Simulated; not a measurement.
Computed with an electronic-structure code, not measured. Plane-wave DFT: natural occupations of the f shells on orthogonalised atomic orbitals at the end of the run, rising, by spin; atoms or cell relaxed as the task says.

```
cell
1.0
     5.0263   -5.0263    0.0000
    -5.0263   -5.0263    0.0000
     0.0000    0.0000   -7.3717
Ce Si O
1 7 16
Direct
  0.5000 0.5000 0.0000
  0.0000 0.5000 0.5783
  0.0000 0.0000 0.0000
  0.5000 0.0000 0.4217
  0.8004 0.2835 0.2674
  0.2835 0.1996 0.7326
  0.1996 0.7165 0.2674
  0.7165 0.8004 0.7326
  0.9020 0.3324 0.4599
  0.4767 0.2513 0.8217
  0.3934 0.8425 0.2959
  0.8270 0.9426 0.8679
  0.9426 0.1730 0.1321
  0.3324 0.0980 0.5401
  0.2513 0.5233 0.1783
  0.8425 0.6066 0.7041
  0.7487 0.4767 0.1783
  0.1575 0.3934 0.7041
  0.0574 0.8270 0.1321
  0.6676 0.9020 0.5401
  0.6066 0.1575 0.2959
  0.1730 0.0574 0.8679
  0.0980 0.6676 0.4599
  0.5233 0.7487 0.8217
```

Starting moments (μB): Ce 1; others 0.

cell charge: 0 e
spin: collinear
scf start: searched state
lower state search: off
functional: PBE
wave cutoff: 420 eV
k mesh: 2, 2, 2
k shift: 0.5, 0.5, 0.5 mesh steps
gaussian smearing: 0.02 eV
task: relax atoms

```csv
hubbard element,hubbard shell,hubbard u eff (eV)
Ce,f,5
```

Results:

```
shell atom  shell element  shell spin  shell occupation 1 (e)  shell occupation 2 (e)  shell occupation 3 (e)  shell occupation 4 (e)  shell occupation 5 (e)  shell occupation 6 (e)  shell occupation 7 (e)
         1             Ce          up                    0.02                    0.02                    0.02                    0.03                    0.06                    0.06                     0.1
         1             Ce        down                    0.02                    0.02                    0.02                    0.03                    0.06                    0.06                     0.1
```

Caveats: a moment set at the start was lost; open f or d shells may hold a state above the lowest; the supercell is small; a known weakness of the program can leave open 4f or 5f shells on a higher state.

Time and hardware: 5 timed runs behind this took 0.98 to 26 s of wall time each (median 6.1 s), on 8 threads of Arm Neoverse V2. Among them: PBE single point (24 atoms), 0.98 s; PBE cell relaxation (6 atoms), 6.1 s; PBE+U relaxation (24 atoms), 8.2 s; PBE phonon run, 26 s. Launch command: `dft run input.yaml --threads 8 --pin off --max-ram 16384MiB --backend cpu --events-out ev --progress --plain --runs-dir out`. The times give a sense of scale, and aren't a controlled comparison. The hosts were shared with other jobs. The program was a development build.
